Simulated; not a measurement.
# VRu: the change of phonon heat capacity and phonon entropy with temperature

Harmonic vibrational free energy, entropy and heat capacity at constant volume, per atom, from the force constants of a q mesh, imaginary modes left out; plane waves with PAW datasets, Gamma-centred k mesh. The results are calculated, by an electronic-structure code.

Structure of every row (space group Pm-3m, No. 221):
```
cell vectors (Å)
   3.0087     0.0000     0.0000
   0.0000     3.0087     0.0000
   0.0000     0.0000     3.0088
atoms (fractions of the cell vectors)
V   0.50000  0.50000  0.50000
Ru  0.00000  0.00000  0.00000
```

Settings of every row: functional PBE; dispersion none; spin none; wave cutoff 420 eV; k mesh 16x16x16; occupations fermi dirac; smearing width 0.15 eV; pressure 0 GPa; phonon method linear response; q mesh 4x4x4.

Limits: levels loosely converged; metal sensitive to the k mesh.

| row | temperature (K) | phonon heat capacity (kB/atom) | phonon entropy (kB/atom) | phonon free energy (meV/atom) |
| --- | --- | --- | --- | --- |
| 1 | 200 | 2.682 | 3.22 | 2.1 |
| 2 | 300 | 2.85 | 4.346 | -30.8 |
| 3 | 400 | 2.914 | 5.176 | -72 |
| 4 | 500 | 2.944 | 5.829 | -119.5 |
| 5 | 600 | 2.961 | 6.368 | -172.1 |
| 6 | 700 | 2.971 | 6.825 | -229 |
| 7 | 800 | 2.978 | 7.222 | -289.6 |
| 8 | 900 | ? | ? | ? |
| 9 | 1000 | 2.986 | 7.888 | -420 |

Question: what phonon heat capacity and phonon entropy should row 8 give?

Worked fit of phonon heat capacity. At high temperature a harmonic heat capacity falls short of its limit by a term in 1/T², so take t = (100 K / T)². The shown rows have t = 0.25, 0.11111, 0.0625, 0.04, 0.02778, 0.02041, 0.01562, 0.01. Least squares give phonon heat capacity = 2.9998 − 1.4105 × t + 0.557 × t² kB/atom; a straight line predicts inner rows, each left out in turn, worse (root mean square 0.0031 against 0.00022 kB/atom). All shown rows lie on it to the printed digit. The constant, 2.9998 kB/atom, is to be held against the harmonic limit of 3 k_B an atom. The withheld row has t = 0.01235, so the fit gives 2.9998 − 1.4105 × (0.01235) + 0.557 × (0.01235)² = 2.982 kB/atom.

The calculation gave 2.982 kB/atom. The fit meets it to the printed digit.

Worked fit of phonon entropy. Entropy rises as the heat capacity times the change of ln T, so take t = ln(T / 300 K). The shown rows have t = -0.4055, 0, 0.2877, 0.5108, 0.6931, 0.8473, 0.9808, 1.204. Least squares give phonon entropy = 4.3546 + 2.8424 × t + 0.08059 × t² kB/atom; a straight line predicts inner rows, each left out in turn, worse (root mean square 0.018 against 0.0062 kB/atom). The rows lie off it by 0.005, -0.009, -0.003, 0.001, 0.005, 0.004, 0.002, -0.006 (root mean square 0.005 kB/atom), a smooth pattern that one more power would take up: the form is only approximate. The slope at t = 0, 2.84 kB/atom, estimates the heat capacity at 300 K. The withheld row has t = 1.0986, so the fit gives 4.3546 + 2.8424 × (1.0986) + 0.08059 × (1.0986)² = 7.575 kB/atom.

The calculation gave 7.573 kB/atom. The fit lies 0.002 kB/atom (0.043 % of the column's range) above it; its largest miss of a shown row is 0.009 kB/atom.

The other values of row 8: phonon free energy -353.4 meV/atom.

Cost: the PBE phonon run behind this took 47 min (wall time) on 2 threads (processor not recorded). The program was a development build.
